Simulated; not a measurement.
Does CaHfO3 in Pm-3m form from CaO and HfO2?

Plane-wave DFT with scalar-relativistic PAW potentials, cutoff 500 eV, Γ-centred meshes chosen by cell and gap, Gaussian smearing with energies taken to zero width. Every cell was relaxed (cell and atoms) in a run of its own, within the symmetry of its start. Functional: r2SCAN.

The ternary relaxed to Pm-3m, 5 atoms in the computed cell, a = 4.081 Å; sites (symmetry × multiplicity) Ca m-3m × 1, Hf m-3m × 1, O 4/mm.m × 3.

Total energies hold large constants for each element; a whole number of eV per atom of each element is taken off below, which cancels in a balanced reaction.

| compound | lowest structure computed | structures tried | V (Å³/atom) | gap on mesh (eV) | E (eV per formula unit, common shift removed) |
| --- | --- | --- | --- | --- | --- |
| CaHfO3 | Pm-3m | 1 | 13.60 | 4.30 | -17.0661 |
| CaO | Fm-3m | 3 | 13.78 | 4.20 | -6.0943 |
| HfO2 | P2_1/c | 12 | 11.54 | 4.59 | -11.4342 |

**Question.** Balance the reaction and work out its energy at 0 K.

**Answer.** The balance is CaO + HfO2 → CaHfO3. ΔE = 0.462 eV per formula unit, 92 meV/atom, and the volume changes by 9.4 %. This form of the ternary lies above these binaries, so at 0 K it is at best metastable, by at least this much. Against the elements it is bound by 3.48 eV/atom, 38 times the size of this reaction energy: the binaries together are bound more strongly still, and stability is decided by the small difference. A lower form of a binary that wasn't tried would raise the value, and a lower form of the ternary would lower it.

Spin-orbit coupling is left out, which matters for the bands of heavy elements.

Cost: 5 timed runs behind this took 7.2 s to 6.3 min of wall time each (median 43 s), on 1 to 2 threads of Intel Xeon Platinum 8488C (Sapphire Rapids) or Intel Xeon at 2.5 GHz (Skylake/Cascade Lake), where recorded. Launch command of the longest: `dft run input.yaml --threads 2 --pin off --max-ram 5120MiB --backend cpu --events-out ev --progress --plain --runs-dir out`. Some hosts were shared, and the program was a development build.
